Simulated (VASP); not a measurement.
# Ga2AsP (R3m) in VASP: further runs

The runs below take Ga2AsP through single point, with PBEsol.

All numbers are computed with VASP 6.6.1; they aren't measurements. Logs are shortened: lines on timing, memory, paths and dates and some standing lists are left out, and cuts for length are marked.

## (1) Starting point

The structure is trigonal, space group R3m (No. 160). The conventional cell has a = 3.930 Å, b = 3.930 Å, c = 19.252 Å, α = 90.00°, β = 90.00°, γ = 120.00°. As (site symmetry 3m) is surrounded by 4 Ga at 2.42 to 2.45 Å. Around Ga (site symmetry 3m) lie 1 P at 2.36 Å and 3 As at 2.42 Å. Ga (site symmetry 3m) has 3 P at 2.39 Å and 1 As at 2.45 Å as nearest neighbours. P (site symmetry 3m) is surrounded by 4 Ga at 2.36 to 2.39 Å.

The cell comes from a database or a generator and needn't be the stable form of this composition.

## (2) Single point, PBEsol

Contents of INCAR:

```
PREC = Accurate ; ENCUT = 400
EDIFF = 1E-6 ; ISMEAR = 0
SIGMA = 0.1 ; LREAL = False
LASPH = True ; NELM = 100
ALGO = Normal ; ISIF = 2
LWAVE = False ; LCHARG = False
GGA = PS ; ADDGRID = False
```

Contents of KPOINTS:

```
regular mesh
0
Gamma
  3 3 3
```

Contents of POSCAR:

```
Ga2AsP
1.0
    1.9651094380      1.1345564630      6.4172648725
   -1.9651094380      1.1345564630      6.4172648725
    0.0000000000     -2.2691129260      6.4172648725
As Ga P
1 2 1
Direct
    0.8750665300      0.8750665300      0.8750665300
    0.4975089600      0.4975089600      0.4975089600
    0.0024443000      0.0024443000      0.0024443000
    0.3749802200      0.3749802200      0.3749802200
```

Potentials or basis: VASP PAW PBE potentials, release 64 (As, Ga_d, P).

On the command line:

```bash
$ cat potpaw_PBE.64/As/POTCAR potpaw_PBE.64/Ga_d/POTCAR potpaw_PBE.64/P/POTCAR > POTCAR
$ mpirun -np 1 vasp_std > vasp.out
```

OUTCAR:

```text
PREC = Accurate
   ENCUT = 400
   EDIFF = 1E-6
   ISMEAR = 0
   LREAL = False
   LASPH = True
   NELM = 100
   ISIF = 2
   GGA = PS

 Found      6 irreducible k-points:

 Following reciprocal coordinates:
            Coordinates               Weight
  0.000000  0.000000  0.000000      1.000000
  0.333333  0.000000  0.000000      6.000000
  0.333333  0.333333  0.000000      6.000000
 -0.333333  0.333333  0.000000      6.000000
  0.333333  0.333333  0.333333      2.000000
 -0.333333  0.333333  0.333333      6.000000
   k-points           NKPTS =      6   k-points in BZ     NKDIM =      6   number of bands    NBANDS=     22
   number of dos      NEDOS =    301   number of ions     NIONS =      4
   total plane-waves  NPLWV = 110592
   dimension x,y,z NGX =    48 NGY =   48 NGZ =   48
   dimension x,y,z NGXF=    96 NGYF=   96 NGZF=   96
   ions per type =               1   2   1
   NGX,Y,Z   is equivalent  to a cutoff of  11.72, 11.72, 11.72 a.u.
   NGXF,Y,Z  is equivalent  to a cutoff of  23.45, 23.45, 23.45 a.u.
 SYSTEM =  unknown system
   PREC   = accura    normal or accurate (medium, high low for compatibility)
   ISTART =      0    job   : 0-new  1-cont  2-samecut
   ICHARG =      2    charge: 1-file 2-atom 10-const
   ISPIN  =      1    spin polarized calculation?
   LNONCOLLINEAR =      F non collinear calculations
   LSORBIT =      F    spin-orbit coupling
   LASPH  =      T    aspherical Exc in radial PAW
   ENCUT  =  400.0 eV  29.40 Ry    5.42 a.u.  11.10 11.10 11.10*2*pi/ulx,y,z
   NELM   =    100;   NELMIN=  2; NELMDL= -5     # of ELM steps
   EDIFF  = 0.1E-05   stopping-criterion for ELM
   LREAL  =      F    real-space projection
   EDIFFG = 0.1E-04   stopping-criterion for IOM
   NSW    =      0    number of steps for IOM
   IBRION =     -1    ionic relax: 0-MD 1-quasi-New 2-CG
   NFREE  =      0    steps in history (QN), initial steepest desc. (CG)
   ISIF   =      2    stress and relaxation
   ISYM   =      2    0-nonsym 1-usesym 2-fastsym
   POTIM  = 0.5000    time-step for ionic-motion
   TEBEG  =    0.0;   TEEND  =   0.0 temperature during run
   PSTRESS=    0.0 pullay stress
   NELECT =      36.0000    total number of electrons
   NUPDOWN=      -1.0000    fix difference up-down
   EMIN   =  10.00;   EMAX   =-10.00  energy-range for DOS
   EFERMI =   0.00;   METHOD = LEGACY
   ISMEAR =     0;   SIGMA  =   0.10  broadening in eV -4-tet -1-fermi 0-gaus
   EFERMI_NEDOS =   21; number of points for ismear=-14 and -15
   IALGO  =     38    algorithm
   IMIX   =      4    mixing-type and parameters
     AMIX     =   0.40;   BMIX     =  1.00
     AMIX_MAG =   1.60;   BMIX_MAG =  1.00
  volume/ion in A,a.u.               =      21.46       144.83
  Fermi-wavevector in a.u.,A,eV,Ry     =   1.225381  2.315633 20.429929  1.501557
  Thomas-Fermi vector in A             =   2.360421
   LORBIT       =      0    0 simple, 1 ext, 2 COOP (PROOUT), +10 PAW based schemes
   GGA     = PS    functional components
   LHFCALC =     F    Hartree Fock is set to
   AEXX    =    0.0000 exact exchange contribution
   IVDW    =     0    specifies the selected vdW correction
   LEPSILON=     F    determine dielectric tensor
   LRPA    =     F    only Hartree local field effects (RPA)
 non-spin polarized calculation
 Gauss-broadening in eV      SIGMA  =   0.10
  energy-cutoff  :      400.00
  volume of cell :       85.84
 maximum number of plane-waves:      1578
 NGX is ok and might be reduce to    48
   NGX = 23   NGY = 23   NGZ = 23

 number of electron      36.0000000 magnetization

 Free energy of the ion-electron system (eV)
  ---------------------------------------------------
  ext. energy  EPLUGINS =         0.00000000
  ---------------------------------------------------
  free energy    TOTEN  =       -18.39307317 eV

  energy without entropy =      -18.39307317  energy(sigma->0) =      -18.39307317

 E-fermi :   4.7587     XC(G=0):  -9.8531

 val. band max:        4.2946813469   @ k =   0.0000   0.0000   0.0000
 cond. band min:       5.2006540365   @ k =   0.0000   0.0000   0.0000
 fundamental gap:      0.9059726897
 Fermi energy:         4.7586722731

 k-point     1 :       0.0000    0.0000    0.0000
  band No.  band energies     occupation
      1     -10.6449      2.00000
      2     -10.5739      2.00000
      3     -10.5739      2.00000
      4     -10.5080      2.00000
      5     -10.5080      2.00000
      6     -10.4885      2.00000
      7     -10.4297      2.00000
      8     -10.4297      2.00000
      9     -10.3618      2.00000
     10     -10.3618      2.00000
     11      -8.4265      2.00000
     12      -6.4745      2.00000
     13      -2.4938      2.00000
     14       2.9875      2.00000
     15       2.9875      2.00000
     16       4.1896      2.00000
     17       4.2947      2.00000
     18       4.2947      2.00000
     19       5.2007      0.00000
     20       5.4383      0.00000
     21       7.8721      0.00000
     22       7.8741      0.00000

 k-point     2 :       0.3333    0.0000    0.0000
  band No.  band energies     occupation
      1     -10.6503      2.00000
      2     -10.6013      2.00000
      3     -10.5540      2.00000
      4     -10.5181      2.00000
      5     -10.4975      2.00000
      6     -10.4944      2.00000
      7     -10.4370      2.00000
      8     -10.4119      2.00000
      9     -10.3743      2.00000
     10     -10.3566      2.00000
     11      -7.2558      2.00000
     12      -5.8568      2.00000
     13      -2.2534      2.00000
     14      -0.4500      2.00000
     15       0.1543      2.00000
     16       2.1206      2.00000
     17       2.3372      2.00000
     18       2.7336      2.00000
     19       6.3332      0.00000
     20       6.8589      0.00000
     21       8.1297      0.00000
     22       9.7574      0.00000

 k-point     3 :       0.3333    0.3333    0.0000
  band No.  band energies     occupation
      1     -10.6544      2.00000
      2     -10.6027      2.00000
      3     -10.5557      2.00000
      4     -10.5200      2.00000
      5     -10.4981      2.00000
      6     -10.4901      2.00000
      7     -10.4355      2.00000
      8     -10.4095      2.00000
      9     -10.3730      2.00000
     10     -10.3561      2.00000
     11      -7.1979      2.00000
     12      -5.9400      2.00000
     13      -2.1848      2.00000
     14      -1.1440      2.00000
     15       0.8634      2.00000
     16       1.7606      2.00000
     17       3.2723      2.00000
     18       3.3215      2.00000
     19       5.6241      0.00000
     20       6.0170      0.00000
     21       7.5373      0.00000
     22       8.8884      0.00000

 k-point     4 :      -0.3333    0.3333    0.0000
  band No.  band energies     occupation
      1     -10.6520      2.00000
      2     -10.6146      2.00000
      3     -10.5547      2.00000
      4     -10.5111      2.00000
      5     -10.5042      2.00000
      6     -10.4887      2.00000
      7     -10.4303      2.00000
      8     -10.4116      2.00000
      9     -10.3666      2.00000
     10     -10.3641      2.00000
     11      -6.0211      2.00000
     12      -5.7168      2.00000
     13      -2.3756      2.00000
     14      -2.1844      2.00000
     15       0.1013      2.00000
     16       0.5127      2.00000
     17       1.6822      2.00000
     18       2.2450      2.00000
     19       6.4453      0.00000
     20       7.8882      0.00000
     21       8.5290      0.00000
     22       9.7636      0.00000

 k-point     5 :       0.3333    0.3333    0.3333
  band No.  band energies     occupation
      1     -10.6392      2.00000
      2     -10.5728      2.00000
      3     -10.5728      2.00000
      4     -10.5067      2.00000
      5     -10.5067      2.00000
      6     -10.4987      2.00000
      7     -10.4321      2.00000
      8     -10.4321      2.00000
      9     -10.3624      2.00000
     10     -10.3624      2.00000
     11      -8.0990      2.00000
     12      -7.1603      2.00000
     13      -1.1439      2.00000
     14       1.6319      2.00000
     15       3.1478      2.00000
     16       3.1478      2.00000
     17       3.9622      2.00000
     18       3.9622      2.00000
     19       5.5374      0.00000
     20       6.1876      0.00000
     21       8.3705      0.00000
     22       8.3705      0.00000

 k-point     6 :      -0.3333    0.3333    0.3333
  band No.  band energies     occupation
      1     -10.6521      2.00000
      2     -10.6049      2.00000
      3     -10.5540      2.00000
      4     -10.5209      2.00000
      5     -10.4978      2.00000
      6     -10.4903      2.00000
      7     -10.4344      2.00000
      8     -10.4119      2.00000
      9     -10.3734      2.00000
     10     -10.3564      2.00000
     11      -6.8285      2.00000
     12      -6.5187      2.00000
     13      -1.7582      2.00000
     14      -1.0351      2.00000
     15       1.3337      2.00000
     16       1.9017      2.00000
     17       1.9627      2.00000
     18       3.0551      2.00000
     19       5.7122      0.00000
     20       6.6837      0.00000
     21       6.9991      0.00000
     22       8.9145      0.00000

------------------------ aborting loop because EDIFF is reached ----------------------------------------

  FORCE on cell =-STRESS in cart. coord.  units (eV):
  Direction    XX          YY          ZZ          XY          YZ          ZX
  --------------------------------------------------------------------------------------
  -------------------------------------------------------------------------------------
  Total        0.6463160      0.6463160     -1.1003653      0.0000000     -0.0000000      0.0000000
  in kB       12.0626128     12.0626128    -20.5368298      0.0000000     -0.0000000      0.0000000
  external PRESSURE =       1.1961319 kB  Pullay stress =       0.0000000 kB

 VOLUME and BASIS-vectors are now :
 -----------------------------------------------------------------------------
  energy-cutoff  :      400.00
  volume of cell :       85.84
      direct lattice vectors                 reciprocal lattice vectors
     1.965109438  1.134556463  6.417264872     0.254438756  0.146900284  0.051943209
    -1.965109438  1.134556463  6.417264872    -0.254438756  0.146900284  0.051943209
     0.000000000 -2.269112926  6.417264872     0.000000000 -0.293800568  0.051943209

 POSITION                                       TOTAL-FORCE (eV/Angst)
 -----------------------------------------------------------------------------------
      0.00000      0.00000     16.84660         0.000000      0.000000      0.070164
      0.00000      0.00000      9.57794         0.000000      0.000000     -0.072152
      0.00000      0.00000      0.04706         0.000000      0.000000     -0.037217
      0.00000      0.00000      7.21904         0.000000      0.000000      0.039206
 -----------------------------------------------------------------------------------
    total drift:                                0.000000     -0.000000     -0.000004

  FREE ENERGIE OF THE ION-ELECTRON SYSTEM (eV)
  ---------------------------------------------------
  free  energy   TOTEN  =       -18.3930731670 eV

  energy  without entropy=      -18.3930731670  energy(sigma->0) =      -18.39307317
```

It took 16 s on 1 thread of Intel Xeon 6975P-C (Granite Rapids), shared host; peak memory 0.31 GiB.

The run converged, but some of its settings lie outside the range that counts as converged, so its numbers aren't taken as properties of the crystal.

Results:

```yaml
Free_energy: -18.3931 eV
Pressure: 0.1 GPa
Largest_force: 0.072 eV/Å
Band_gap_on_the_k_mesh: 0.91 eV, direct
```

Caveat: the k mesh is coarse (spacing up to 0.62 Å⁻¹), so the values aren't converged; the PAW data sets were made with another functional, which shifts forces and pressure a little; an odd mesh through Γ misses points on the zone boundary, where band edges often lie.

## (3) Single point, PBEsol

INCAR is that of step 2.

KPOINTS is that of step 2.

Contents of POSCAR:

```
Ga2AsP
1.0
    1.9651094380      1.1345564630      6.4172648725
   -1.9651094380      1.1345564630      6.4172648725
    0.0000000000     -2.2691129260      6.4172648725
As Ga P
1 2 1
Direct
    0.8878140000      0.8587490000      0.8719230000
    0.5139120000      0.4620610000      0.5269520000
    0.0102050000      0.0016220000      0.0001780000
    0.3712030000      0.3707640000      0.3937200000
```

Potentials or basis: VASP PAW PBE potentials, release 64 (As, Ga_d, P).

On the command line:

```bash
$ cat potpaw_PBE.64/As/POTCAR potpaw_PBE.64/Ga_d/POTCAR potpaw_PBE.64/P/POTCAR > POTCAR
$ mpirun -np 1 vasp_std > vasp.out
```

Run time: 28 s. Hardware: 1 thread of Intel Xeon 6975P-C (Granite Rapids), shared host; peak memory 0.31 GiB.

The run converged, but some of its settings lie outside the range that counts as converged, so its numbers aren't taken as properties of the crystal.

What came out:

| Property | Result |
| --- | --- |
| Free energy | -18.2550 eV |
| Pressure | 0.7 GPa |
| Largest force | 1.581 eV/Å |
| Band gap on the k mesh | 0.92 eV, direct |

Caveat: the k mesh is coarse (spacing up to 0.62 Å⁻¹), so the values aren't converged; the PAW data sets were made with another functional, which shifts forces and pressure a little; an odd mesh through Γ misses points on the zone boundary, where band edges often lie.

(Continued in part 2 of 2.)
